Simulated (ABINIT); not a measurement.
**Sn2Ir in ABINIT: convergence with k mesh**

Input of the first run (k mesh 1 × 1 × 1); the others differ in this setting and in those tied to it:

Contents of run.abi:

```
# Pseudopotentials
pp_dirpath "./"
pseudos "Ir.upf, Sn.upf"

# Structure
acell 8.469077441 8.469077441 8.469077441
rprim
     0.0000000000     0.7071067812     0.7071067812
     0.7071067812     0.0000000000     0.7071067812
     0.7071067812     0.7071067812     0.0000000000
ntypat 2
znucl 77 50
natom 3
typat 1 2 2
xcart
     0.0000000000     0.0000000000     0.0000000000
     4.7535000000     4.7535000000     4.7535000000
     1.5845000000     1.5845000000     1.5845000000 Angstrom

# Plane-wave basis
ecut 36.0

# k points
kptopt 1
ngkpt 1 1 1
nshiftk 1
shiftk 0.0 0.0 0.0

# Exchange and correlation
ixc 11

# Bands and occupations
nband 27
occopt 4
tsmear 0.05 eV

# SCF cycle
nstep 100
tolvrs 1.0e-10

# Output
iomode 3
prtwf 0
prtden 0
prteig 0
prtebands 0
enunit 1
```

Potentials or basis: PseudoDojo NC SR PBE v0.5 standard.

Command:

```bash
$ abinit run.abi > log 2>&1
```

Hardware: 1 thread of Arm Neoverse V1 (shared host).

```tsv
k mesh	energy less the tightest run (meV/atom)	pressure (GPa)	SCF cycles	CPU time (s)	peak memory (GiB)
1 × 1 × 1	5482.26	56.36	25	9	0.08
2 × 2 × 2	117.18	3.52	13	13	0.09
3 × 3 × 3	49.97	4.12	14	27	0.09
4 × 4 × 4	21.28	4.57	14	48	0.1
5 × 5 × 5	7.98	6.15	14	69	0.1
6 × 6 × 6	0.52	5.58	14	100	0.11
7 × 7 × 7	-3.25	5.53	13	130	0.12
9 × 9 × 9	-1.10	5.97	13	220	0.15
10 × 10 × 10	0.00	6.04	14	310	0.17
```

Against the tightest run, the pressure stays within 0.1 GPa from 9 × 9 × 9 on. Not settled before the last step: the energy (to 1 meV/atom). Meshes of other sizes hit other points, so gaps and Fermi surfaces needn't settle smoothly. The tightest run that finished is the yardstick and may itself not be fully converged.

Spin-orbit coupling is left out, which matters for the levels of Ir.
